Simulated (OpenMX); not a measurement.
Crystal: BeSe.

```xyz
2
Lattice="0.0000 2.5350 2.5350 2.5350 0.0000 2.5350 2.5350 2.5350 0.0000" Properties=species:S:1:pos:R:3 pbc="T T T"
Se    3.8029    3.7601    3.8308
Be   -0.0194   -0.0015   -0.0139
```

The cell isn't the ideal one: atoms moved at random, drawn with an rms of 0.05 Å.

Base run:

| Quantity | Value |
| --- | --- |
| Program | OpenMX 3.8.5 |
| Functional | PBE |
| Potentials or basis | OpenMX 2013 PBE set, Se7.0-s3p2d2, Be7.0-s2p2, grid cutoff 300 Ry |
| k mesh | 13 × 13 × 13 |
| Occupations | fermi-dirac, width 0.05 eV |
| Spin | no spin polarisation |

Its results: band gap on the k mesh 2.47 eV, indirect (least direct gap 4.53 eV); pressure 5.6 GPa; largest force 0.549 eV/Å.

Problem. The run is repeated on the same cell with these changes: k mesh from 13 × 13 × 13 to 7 × 7 × 7. What comes out?

Solution. Band gap on the k mesh 2.56 eV, indirect (least direct gap 4.52 eV); pressure 5.7 GPa; largest force 0.549 eV/Å.

Caveats: an odd mesh through Γ misses points on the zone boundary, where band edges often lie; the basis of atomic orbitals isn't converged, which shifts pressures, moduli and gaps.

Of two timed runs behind this (PBE single point; inputs of 2 atoms), the shorter needed 42 s of wall time and the longer 71 s, on one thread of Arm Neoverse V1. Launch command: `openmx BeSe.dat -nt 1 > BeSe.std`. The hosts were shared with other jobs, which can slow a run.
